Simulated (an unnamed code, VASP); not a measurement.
## Ga35HN36 (V_Ga-H) in two plane-wave programs

One calculation is typed for both programs; each brings its own data sets. How far apart do they land? Of the first pair: The structure shown is the start of the unnamed-code relaxation below; VASP solves that cell, so the two are compared at the walk's first step.

Main program and level: unnamed code; plane waves, with VASP 6.6.1 beside it; r2SCAN.

### Step 1. Set-up

The cell holds 72 atoms: 35 Ga, 36 N and 1 H. Its edges and angles: a = 9.550 Å, b = 9.550 Å, c = 10.368 Å, α = 90.0°, β = 90.0°, γ = 120.0°. It derives from GaN (GaN (P6_3mc)). Nearest the centre at fractional (0.444, 0.556, 0.500): H72 at 0.93 Å, N40 at 1.95 Å, N52 at 1.98 Å, N56 at 1.99 Å, N55 at 2.00 Å, Ga14 at 3.15 Å, Ga5 at 3.15 Å, Ga20 at 3.16 Å. The cell carries charge −2.

Coordinates:

```
Ga N H
1.0
     9.54982    0.00000    0.00000
    -4.77491    8.27038    0.00000
     0.00000    0.00000   10.36766
Ga N H
35 36 1
Direct
  0.21831 0.11221 0.24711
  0.10951 0.21692 0.49741
  0.22705 0.11293 0.75234
  0.10811 0.21643 0.00090
  0.22529 0.44158 0.25059
  0.10794 0.55076 0.49674
  0.22170 0.44194 0.75388
  0.10920 0.55076 0.00244
  0.22603 0.78316 0.24769
  0.11162 0.88629 0.50359
  0.21955 0.78110 0.74877
  0.11211 0.88581 0.00302
  0.55273 0.10544 0.24779
  0.44294 0.22514 0.49625
  0.56157 0.11390 0.75031
  0.44115 0.21716 0.00215
  0.55740 0.44798 0.24567
  0.55514 0.43928 0.75118
  0.44570 0.56092 0.00148
  0.56012 0.77929 0.25271
  0.44193 0.89077 0.49625
  0.55616 0.78267 0.74723
  0.44231 0.89258 0.99839
  0.88675 0.10519 0.25020
  0.77746 0.22296 0.49481
  0.88373 0.10628 0.74819
  0.77681 0.22647 0.99752
  0.88725 0.43940 0.24711
  0.77589 0.54967 0.50031
  0.88430 0.44375 0.75234
  0.78120 0.56092 0.99752
  0.89142 0.77989 0.25387
  0.77968 0.89464 0.50088
  0.89412 0.78195 0.75157
  0.77947 0.89065 0.00408
  0.21866 0.10580 0.43568
  0.11552 0.22768 0.18924
  0.21773 0.10749 0.94091
  0.11038 0.21740 0.68540
  0.21964 0.44557 0.44176
  0.11603 0.55499 0.18751
  0.21774 0.44532 0.93647
  0.10723 0.55415 0.69157
  0.22395 0.78340 0.43645
  0.11513 0.88702 0.18808
  0.22190 0.77239 0.93792
  0.11507 0.89319 0.68501
  0.55077 0.10677 0.43568
  0.44969 0.22732 0.18866
  0.55833 0.11015 0.93425
  0.44284 0.22514 0.69109
  0.56022 0.44629 0.43501
  0.44236 0.55802 0.18481
  0.55428 0.44508 0.93338
  0.44544 0.55789 0.69235
  0.55637 0.78267 0.43559
  0.44822 0.88702 0.18944
  0.55977 0.78110 0.93464
  0.44042 0.88775 0.69148
  0.89410 0.11172 0.43636
  0.77728 0.21946 0.18374
  0.89316 0.11027 0.93994
  0.77512 0.21619 0.68781
  0.89014 0.44895 0.44099
  0.78217 0.55427 0.18857
  0.89022 0.44617 0.94255
  0.77944 0.56116 0.68656
  0.88317 0.77554 0.43925
  0.77773 0.88424 0.19021
  0.88357 0.77530 0.93570
  0.78124 0.88666 0.68636
  0.50251 0.66176 0.46934
```

### Step 2. The unnamed code: relaxation, r2SCAN

The unnamed code runs on its PAW soft_1 files.

The two programs are compared at the cell with which this relaxation starts, whose forces are those of its first step.

Input file input.yaml:

```yaml
crystal:
  lattice:
    - [3.18327261, 0.0, 0.0]
    - [-1.5916363, 2.75679494, 0.0]
    - [0.0, 0.0, 5.18383173]
  atoms:
    - { symbol: Ga, position: [0.666667, 0.333333, 0.499106] }
    - { symbol: Ga, position: [0.333333, 0.666667, 0.999106] }
    - { symbol: "N", position: [0.666667, 0.333333, 0.875894] }
    - { symbol: "N", position: [0.333333, 0.666667, 0.375894] }
  supercell: [3, 3, 2]
  defects:
    - { vacancy: 33 }
    - { interstitial: { symbol: H, position: [0.496837, 0.660341, 0.470503] } }
total_charge: -2
basis:
  ecutwfc: 500
  xc_grid: 2
hamiltonian:
  xc: r2scan
  pseudopotentials: { kind: paw, paw: { folder: soft_1 } }
kpoints:
  mp_grid: { grid: [1, 1, 1], shift: [0.25, 0.25, 0.25] }
magnetization:
  spin_polarized: true
  initial_magnetization: 2
  spin_locking: { lock_magnetization: hard }
scf:
  occupations: { method: fixed }
  max_iter: 100
output:
  forces: true
  charged_corrections:
    epsilon: [5.83, 5.83, 6.02]
    static_epsilon: [10.1, 10.1, 11.19]
    defect_position: [0.444444, 0.555556, 0.499553]
relax:
  f_tol: 0.02
  max_steps: 60
  random_displacement: { amplitude: 0.05, seed: 828 }
checkpoint:
  write: "../qm2_M2.relax.run"
  compress: false
  write_wavefunctions: true
  write_every: 100000
```

Run with:

```bash
> dft run input.yaml --threads 32 --pin off --max-ram 84787MiB --backend cuda --events-out ev --progress --plain --runs-dir out --max-vram 78GiB
```

Numbers of over 12 decimals in the logs are rounded to 6 here.

Output:

```text
Warning: This run holds its total moment fixed (magnetization.spin_locking.lock_magnetization: hard) and mixes its density by anderson or broyden (scf.mixing.algorithm, typed or taken by auto). Slabs with a fixed moment have converged under broyden above another state at the same moment, at the default mixing steps and at smaller ones, and under scf.lower_state_search: standard, light or off a state that such a mixer
Engine: dft, aarch64-unknown-linux-gnu
Pseudopotentials: kind: paw
Pseudopotential: Ga, paw, valence charge 13, recommended cutoff 500 eV (meta_gga), soft_1/Ga.paw
Pseudopotential: N, paw, valence charge 5, recommended cutoff 500 eV (meta_gga), soft_1/N.paw
Pseudopotential: H, paw, valence charge 1, recommended cutoff 500 eV (meta_gga), soft_1/H.paw
Functional definition: r2SCAN
  parameter k0 = 0.174
  parameter k1 = 0.065
  parameter a1 = 4.9479
  exchange = r2scan_x(k0 = k0, k1 = k1, a1 = a1)
  correlation = r2scan_c
[...]
Crystal: 72 atoms, lattice volume = 818.845 Å³
Basis set: ecut = 500 eV, 20899 PW (Γ), exchange–correlation on 144×144×160 points (8 copies of the dense FFT grid, shifted against one another)
Bands: 392, of which v1, the nominal top of the filled ones, is band 319 counted from 1 (318 counted from 0)
Symmetry: 1 space group operations
k-points: 1
Non-local potential: Ga, projectors of the file, l = 0: 2, l = 1: 2, l = 2: 3, l = 3: 1
Non-local potential: N, projectors of the file, l = 0: 2, l = 1: 2, l = 2: 1
Non-local potential: H, projectors of the file, l = 0: 2, l = 1: 1
PAW form: soft (Blöchl's): semilocal exchange-correlation on the pseudo side does not see the compensation charge
PAW frozen core: Ga, regenerated for the run's functional (the file was generated under x = pbe(κ = 0.804, μ = 0.219515), c = pbe(β = 0.066725))
PAW frozen core: N, regenerated for the run's functional (the file was generated under x = pbe(κ = 0.804, μ = 0.219515), c = pbe(β = 0.066725))
PAW one-centre angular grid: Ga, 590 points (default); XC on 160 Gauss nodes
PAW one-centre angular grid: N, 302 points (default); XC on 160 Gauss nodes
PAW one-centre angular grid: H, 302 points (default); XC on 160 Gauss nodes
Initial density: superposition of atomic densities (chi_scale 0.1, normalization cell, long waves kept (reshape's long-wave potential 0.27 eV rms))
Starting moments: Σ|m| = 2 μB on 72 of 72 sites
Initial wavefunctions: pseudopotential atomic-orbital guess
[...]
Functional: x = r2scan, c = r2scan; τ floored in thin density (d = 2e-4 eV/Å³)
SCF iter   1: F=—  HF=-146560.365075 eV  |Δ(HF+E_count)|=         —  Δρ=5.50e-2 (↑5.21e-2 ↓5.50e-2)  dr2=8.09e1  dr2_τ=2.58e0  dr2_m=3.79e-1  M=2.000 μB ∫|m|=2.024 μB  Hψ=2066
preconditioner: auto → Resta (q_TF=auto, 2.617 Å⁻¹)  ε∞=4.5  [insulator: Δε(μ)=0.225 eV  Ē_g=17.607 eV  n_scr=236 (ndim 8)  ℏωp=32.8 eV  f_vac=0.000  ε∞_Penn≈4.5]
spin=Collinear: Resta preconditioning applied to the charge; magnetization (m = ρ↑ − ρ↓) channel mixes plain (no charge-response kernel on spin).
SCF iter   2: F=—  HF=-146548.604037 eV  |Δ(HF+E_count)|=    1.18e1  Δρ=3.43e-2 (↑3.43e-2 ↓3.39e-2)  dr2=2.93e1  dr2_τ=1.25e-1  dr2_m=2.80e-2  M=2.000 μB ∫|m|=2.152 μB  Hψ=1477  κ⁻¹=1.0e0(r=1)
[...]
SCF iter  17: F=-146547.385618 eV  HF=-146547.385617 eV  |Δ(HF+E_count)|=   1.06e-5  Δρ=1.14e-5 (↑1.04e-5 ↓1.14e-5)  dr2=1.99e-6  dr2_τ=1.79e-8  dr2_m=8.41e-8  M=2.000 μB ∫|m|=2.206 μB  Hψ=2064
SCF 1 converged in 17 iterations: F = -146547.385618 eV  dr2 = 1.99e-6
  greatest PAW one-centre occupation: 0.995 electrons in one spin orbital (limit 2), on the Ga atom at site 25 (counted from 0), in its partial waves of l = 2
relax step   1: F+E_penalty+E_count = -146547.38561820 eV  Δ(F+E_penalty+E_count) = +0.000e0 eV  max|allowed force component| = 2.080e0 eV/Å  Δτ_max = 0.0000 Å  (17 SCF iters, dr2 threshold 1.00e-5 eV, accepted)
[...]
Starting moments: Σ|m| = 2 μB on 72 of 72 sites; this step starts from the density that it was given
[...]
preconditioner: auto → Resta (q_TF=auto, 2.617 Å⁻¹)  ε∞=4.5  [insulator: Δε(μ)=0.274 eV  Ē_g=17.550 eV  n_scr=236 (ndim 8)  ℏωp=32.8 eV  f_vac=0.009  ε∞_Penn≈4.5]
[...]
SCF 2 converged in 12 iterations: F = -146548.881030 eV  dr2 = 9.81e-6
[...]
SCF 3 converged in 12 iterations: F = -146549.371708 eV  dr2 = 3.62e-6
[...]
SCF 4 converged in 12 iterations: F = -146549.404386 eV  dr2 = 3.10e-6
[...]
SCF 5 converged in 11 iterations: F = -146549.434406 eV  dr2 = 2.31e-6
[...]
SCF 6 converged in 10 iterations: F = -146549.432404 eV  dr2 = 3.23e-6
[...]
SCF 7 converged in 13 iterations: F = -146549.449607 eV  dr2 = 5.72e-8
[...]
SCF 8 converged in 13 iterations: F = -146549.450091 eV  dr2 = 2.37e-8
[...]
SCF 9 converged in 11 iterations: F = -146549.453356 eV  dr2 = 6.50e-8
[...]
SCF 10 converged in 11 iterations: F = -146549.453625 eV  dr2 = 4.21e-9
[...]
iter 1 solved again at ethr=1.00e-12 eV; its pass at ethr=3.10e-3 eV (dr2=4.77e-9 eV) is discarded
SCF iter   1: F=—  HF=-146549.453625 eV  |Δ(HF+E_count)|=         —  Δρ=4.39e-7 (↑4.26e-7 ↓4.39e-7)  dr2=4.22e-9  dr2_τ=4.20e-11  dr2_m=2.58e-11  M=2.000 μB ∫|m|=2.184 μB  Hψ=2814
[...]
SCF iter   2: F=-146549.453625 eV  HF=-146549.453625 eV  |Δ(HF+E_count)|=   4.51e-9  Δρ=3.31e-7 (↑3.21e-7 ↓3.31e-7)  dr2=2.51e-9  dr2_τ=1.99e-11  dr2_m=7.86e-12  M=2.000 μB ∫|m|=2.184 μB  Hψ=1421
SCF 11 converged in 2 iterations: F = -146549.453625 eV  dr2 = 2.51e-9
[...]
NSCF: frozen V_eff on 1 k-points
the band table was solved once a step of the walk had ended and its energy, with any forces and stress, was formed, with the checks that follow a solve (2849 applications of the Hamiltonian). They found nothing against the state; the energy, forces and stress were not computed again (output.eigenvalues in the input reference)
SCF converged after 2 iterations
Stability not checked: this state was not tested for a lower state beside it, because the mixer in use, unlike msr1, does not test its closes by its own steps (another_mixer; see scf.mixing.algorithm and scf.lower_state_search)
Magnetization: 2.0000 μB (320.0000 up, 318.0000 down)
Absolute magnetization: 2.1588 μB (∫|ρ↑−ρ↓|, with the PAW one-centre terms)
Spin contamination: 0.0100 ħ² per cell (⟨S²⟩ above its minimum at these occupations)
Per-site moments (μB) at R_I (Å): [(0.00211324, 0.801294), (0.00196217, 0.774544), (0.017177, 0.800369), (0.016742, 0.801294), (0.00212388, 0.800352), (0.0019183, 0.798105), (0.016446, 0.802036), (0.014428, 0.799298), (0.00196755, 0.7756438
Free energy (F): -146549.453625 eV
Harris-Foulkes:  -146549.453625 eV  (|F-HF|=4.37e-9)
Internal energy: -146549.453625 eV  (E = F + TS)
E sigma→0 (E₀):  -146549.453625 eV
Fermi energy:    11.518803 (↑ 13.004317, ↓ 9.660637) eV
--- Per-component energies (eV) ---
  E_band       = -692.306993
  E_kinetic    = 8588.840335
  E_local      = -51313.734684  (includes V_loc(G=0)·N_el)
  E_nonlocal   = -1818.833577
  E_hartree    = 32219.891834
  E_xc         = -4144.720990
  E_vxc        = -5029.109322  (∫ρ·V_xc dr)
  E_paw        = -75074.697644  (= ΣΔE_a)
  E_vpaw       = -15834.665104  (= ΣTr[D̂ρ^β])
  E_aug_tail   = 0.000790  (compensation charges beyond the density's cutoff)
  E_vtau       = 275.410990  (kinetic-family band-sum trace: ∫τ·v_τ [+ j·A + Jᵃ·Aᵃ] dr)
  E_ewald      = -54982.278069
  E_core_change = -23.921620  (= ΣΔE_core)
  E_smearing   = -0.000000  (= −TS)
  E_closure    = 0.000000  (closes the sum)
  E_deformation_potential = -35.524848  (in the stress; not in F)
  Σ components = -146549.453625   (vs F -146549.453625, Δ=0.00e0)
--- Forces (eV/Å), atoms counted from 1 ---
  atom   1  Ga    -0.00085489     0.00019871    -0.00028524
  atom   2  Ga    -0.00244157     0.00587032     0.00014045
  atom   3  N      0.00099034     0.00164212     0.00066431
  atom   4  N      0.00191462     0.00236371    -0.00036940
  atom   5  Ga    -0.00216428    -0.00113207    -0.00172565
  atom   6  Ga    -0.00105558    -0.00231031     0.00011603
  [... 66 more lines of this table ...]
  max |Σ_I F_I| component: 3.06e-3 eV/Å
--- Charged-cell corrections in eV (Makov–Payne, q = -2.000 e, ε = [10.100, 10.100, 11.190]) ---
  F (periodic)     = -146549.453625  (uncorrected; the corrections below are reported, never added to it)
  E_corr1          = +0.839508  (monopole, q²α_M/2ε̄L, of the cell on which ε is isotropic)
  F Makov-Payne    = -146548.614117  (F + E_corr1; no measured alignment; for a localised charge, not one spread in a band: unchecked)
  no potential alignment in this run, which stands beside a crystal: run the host's input off dft write-host-input, and read the two finished runs by dft place-levels (neither reads a slab, a wire or a sheet, whose cell leaves a vacuum)
--- Band table (eV) ---
  k-point 0 ↑: bands = ["-7.5461", "-7.3631", "-7.2720", "-7.1586", "-7.1012", "-7.0278", "-6.9122", "-6.8614", "-6.8414", "-6.7874", "-6.7635", "-6.7377", "-6.7274", "-6.7118", "-6.6907", "-6.6857", 
  k-point 0 ↓: bands = ["-7.5137", "-7.3338", "-7.2257", "-7.1234", "-7.0674", "-6.9825", "-6.8774", "-6.8252", "-6.8090", "-6.7634", "-6.7321", "-6.7103", "-6.6963", "-6.6843", "-6.6631", "-6.6563", 
--- Relaxed structure (10 steps of the walk, 9 accepted, 0 SCFs on fresh bases) ---
  F+E_penalty+E_count = -146549.45362517 eV   max|allowed force component| = 1.046e-2 eV/Å
  atoms:
    - { symbol: Ga, position: [0.222221, 0.111270, 0.249688] }
    - { symbol: Ga, position: [0.113657, 0.226393, 0.499038] }
    - { symbol: N, position: [0.221913, 0.110729, 0.438003] }
    - { symbol: N, position: [0.110645, 0.220924, 0.186755] }
    - { symbol: Ga, position: [0.222757, 0.111946, 0.749222] }
    - { symbol: Ga, position: [0.111528, 0.223007, 0.999061] }
  [... 66 more lines of this table ...]
```

Run time: 19 s. Hardware: 1 × NVIDIA GB200 (shared by up to 2 runs) with 32 threads of Arm Neoverse V2, shared host; peak memory 2.2 GiB.

Reading the cycles: dr2 is the Hartree energy of the density residual (eV), the measure of convergence; HF is the Harris–Foulkes estimate of the energy, which meets the free energy F at convergence.

(Continued in part 2 of 2.)

[Lines on the potential files, build, host, timing and source positions are cut from VASP's logs without a mark.]

[Logs are printed without paths, hosts, clocks, repeated set-up lines and the standing remarks that a program may print on its own settings, such as how far it seeks lower states.]

[Hosts, paths, dates, database ids (printed as entryN), source tags and the programs' standing remarks are cut or masked in the printed files.]

[VASP runs that did not converge can be left out without a line of their own.]
